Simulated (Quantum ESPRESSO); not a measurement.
**ScF3: zone-centre phonons under several settings**

```
Sc F
1.0
     4.01245    0.00000    0.00000
     0.00000    4.01245    0.00000
     0.00000    0.00000    4.01245
Sc F
1 3
Cartesian
  0.0000 0.0000 0.0000
  0.0000 0.0000 2.0062
  0.0000 2.0062 0.0000
  2.0062 0.0000 0.0000
```

All runs used Quantum ESPRESSO 7.5; no spin polarisation; cutoff 1143 eV; occupations smeared at first, fixed for the response.

```csv
level,potentials,k mesh (s: shifted),geometry,volume (Å³/atom),pressure (GPa),lowest optical mode without the field (cm⁻¹),highest optical mode without the field (cm⁻¹),sum of the Born charges (e)
vdW-DF-cx,PseudoDojo 0.4.1 SR PBE standard,4 × 4 × 4s,relaxed cell,16.42,0.0,132,445,0.02
vdW-DF-cx,PseudoDojo 0.4.1 SR PBE standard,4 × 4 × 4s,"given cell, atoms relaxed",16.15,?,?,?,?
PBE,PseudoDojo 0.5 SR PBE stringent,2 × 2 × 2s,"volume scaled by 1.15, atoms relaxed",18.57,-8.0,187,289,0.55
PBEsol,PseudoDojo 0.4.1 SR PBEsol standard,2 × 2 × 2s,relaxed cell,16.08,0.0,177,475,0.65
```

Question: What stands in the row left open?

Answer: Pressure 1.6 GPa; lowest optical mode without the field 126 cm⁻¹; highest optical mode without the field 470 cm⁻¹; sum of the Born charges 0.02 e.

Caveats: some runs use coarse meshes; the potentials were made for another functional, which shifts forces and pressure (some runs); before the sum rule the acoustic modes lie tens of cm⁻¹ from zero, a sign that the density grid also shifts the optical modes (some runs).

For the row left open. Caveat: the potentials were made for another functional, which shifts forces and pressure; before the sum rule the acoustic modes lie tens of cm⁻¹ from zero, a sign that the density grid also shifts the optical modes.

Cost: 4 timed runs behind this took 5 to 7.9 min of wall time each, on one thread of various AMD EPYC, Arm Neoverse and Intel Xeon processors. The hosts were shared with other jobs, which can slow a run.
